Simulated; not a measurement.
Input of a run:

input

```
crystal:
  lattice:
    - [0.0, 2.843, 2.843]
    - [2.843, 0.0, 2.843]
    - [2.843, 2.843, 0.0]
  atoms:
    - { symbol: Ca, position: [0.0, 0.0, 0.0] }
    - { symbol: S, position: [0.5, 0.5, 0.5] }
hamiltonian:
  xc:
    exchange: pbe
    correlation: pbe
    exx: { coeff: 0.25, omega: 0.15 }
  pseudopotentials: { kind: paw }
kpoints:
  mp_grid: { grid: [4, 4, 4] }
scf:
  occupations: { method: fermi_dirac, width: 0.05 }
output:
  forces: true
  stress: true
  eigenvalues: true
```

(1) What does it give for the pressure?

(2) Estimate the band gap on the k mesh.

Answers

(1) 0.4 GPa.

(2) 3.56 eV, indirect (least direct gap 4.48 eV).

Caveat: the k mesh is coarse (spacing up to 0.48 Å⁻¹), so the values aren't converged, least of all with exact exchange; the PAW data sets come from PBE, with cores solved anew for the run's functional, which leaves a small shift of forces and pressure; the thresholds are loose for stress.

A run of the calculation behind this (2 atoms in its input) took 4.3 s of wall time on 2 threads of Arm Neoverse V2, with a peak memory of 0.52 GiB. The host was shared with other jobs. The program was a development build.
